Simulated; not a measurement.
# CuNi: the cost of one run

Method: DFT PBE, with the methods named in each step.

### Step 1. The starting structure

Symmetry: R-3m, No. 166, trigonal system. The conventional cell has a = 2.478 Å, b = 2.478 Å, c = 12.215 Å, α = 90.00°, β = 90.00°, γ = 120.00°. Around Cu (site symmetry -3m) lie 6 Cu at 2.48 Å and 6 Ni at 2.49 Å. Ni (site symmetry -3m) has 6 Ni at 2.48 Å and 6 Cu at 2.49 Å as nearest neighbours.

Coordinates:

```xyz
2
Lattice="1.2390 0.7153 4.0715 -1.2390 0.7153 4.0715 0.0000 -1.4307 4.0715" Properties=species:S:1:pos:R:3 pbc="T T T"
Cu    0.0000    0.0000    0.0000
Ni    0.0000    0.0000    6.1073
```

Atoms are numbered in the order of the input: Cu1, Ni2.

### Step 2. Free moments, LAPW

input.yaml

```yaml
crystal:
  lattice:
    - [1.2389857026, 0.7153287289, 4.0715166638]
    - [-1.2389857026, 0.7153287289, 4.0715166638]
    - [0.0, -1.4306574578, 4.0715166638]
  atoms:
    - { symbol: Cu, position: [0.0, 0.0, 0.0], spin: 0.7 }
    - { symbol: Ni, position: [0.5, 0.5, 0.5], spin: 1.5 }
magnetization:
  spin_polarized: true
kpoints:
  mp_grid: { grid: [15, 15, 15] }
scf:
  occupations: { method: fermi_dirac, width: 0.05 }
  lower_state_search: "off"
hamiltonian:
  xc: pbe
  pseudopotentials: { kind: all_electron, lapw: { basis_error: 0.001 } }
output:
  forces: true
  stress: true
  eigenvalues: false
  populations: true
```

Launch:

```
$ dft run input.yaml --threads 1 --pin off --max-ram 3072MiB --backend cpu --events-out ev --progress --plain --runs-dir out
```

Q: Estimate wall time and peak memory on 1 thread of Arm Neoverse V1, shared host.

About 5.1 min, with a peak of 1.5 GiB.
